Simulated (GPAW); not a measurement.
Wanted: an ASE script for a GPAW 26.7.0 run.

```
Task                : relaxation of cell and atoms
Functional          : SCAN
Potentials or basis : GPAW PAW data sets (gpaw-data 1.2.1)
Cutoff              : 600 eV
Basis               : pw
k mesh              : 6 × 6 × 3
Occupations         : fermi-dirac, width 0.05 eV
Spin                : no spin polarisation
Maxiter             : 150
Optimizer           : BFGS
Fmax                : 0.01 eV/Å
Max steps           : 100
Convergence         : density=1e-06 energy=1e-06 eigenstates=1e-10
```

Crystal: GaP.

```
Ga P
1.0
     3.84172    0.00000    0.00000
    -1.92086    3.32703    0.00000
     0.00000    0.00000    6.33293
Ga P
2 2
Direct
  0.33333 0.66667 0.00005
  0.66667 0.33333 0.50005
  0.33333 0.66667 0.37395
  0.66667 0.33333 0.87395
```

Measurements of this composition are mostly on another form, of space group No. 216.

One way to write it, as run:

run.py

```python
from ase import Atoms
from ase.filters import FrechetCellFilter
from ase.io import write
from ase.optimize import BFGS
from gpaw import GPAW, PW

atoms = Atoms(['Ga', 'Ga', 'P', 'P'],
              cell=[[3.8417188846, 0.0, 0.0],
                    [-1.9208594423, 3.3270261483, 0.0],
                    [0.0, 0.0, 6.33293273]],
              scaled_positions=[[0.3333333333, 0.6666666667, 0.00005449],
                                [0.6666666667, 0.3333333333, 0.50005449],
                                [0.3333333333, 0.6666666667, 0.37394551],
                                [0.6666666667, 0.3333333333, 0.87394551]],
              pbc=True)

calc = GPAW(mode=PW(600),
            xc='MGGA_X_SCAN+MGGA_C_SCAN',
            kpts={'size': (6, 6, 3), 'gamma': True},
            occupations={'name': 'fermi-dirac', 'width': 0.05},
            nbands=18,
            convergence={'density': 1e-06, 'energy': 1e-06, 'eigenstates': 1e-10},
            maxiter=150,
            txt='gpaw.txt')
atoms.calc = calc
opt = BFGS(FrechetCellFilter(atoms), trajectory='relax.traj', logfile='-')
done = opt.run(fmax=0.01, steps=100)
calc.write('gs.gpw')
write('result.traj', atoms)
print('Converged:', done)
print('Cell:', atoms.cell.cellpar().round(4))
print('Volume:', round(atoms.get_volume(), 4))
print(atoms.get_scaled_positions().round(5))
```

Potentials or basis: GPAW PAW data sets (gpaw-data 1.2.1), pw.

The run is started by

```console
$ OMP_NUM_THREADS=1 python run.py
```

It gave:

```yaml
Relaxed_volume: 20.53 Å³/atom
Relaxed_cell: a = 3.860 Å, b = 3.860 Å, c = 6.364 Å, α = 90.00°, β = 90.00°, γ = 120.00°
Space_group_after_relaxing_to_0.05_Å: P6_3mc (No. 186)
Energy_gained_by_relaxing: 1.2 meV/atom
Ionic_steps: 5
Pressure_after_relaxing: 0.0 GPa
Band_gap_on_the_k_mesh: 1.70 eV, direct
```

Caveat: the data sets keep Ga 3d, Li 1s and Be 1s frozen, and some such compounds lay over 1.5 % in volume off other programs; the real-space grid changes only in steps as the cell moves; the PAW data sets were made with another functional, which shifts forces and pressure a little; an odd mesh through Γ misses points on the zone boundary, where band edges often lie.

Wall time 4.1 min on 1 thread of Intel(R) Xeon(R) Platinum 8488C (Sapphire Rapids), with other jobs on the host, peak memory 0.52 GiB.
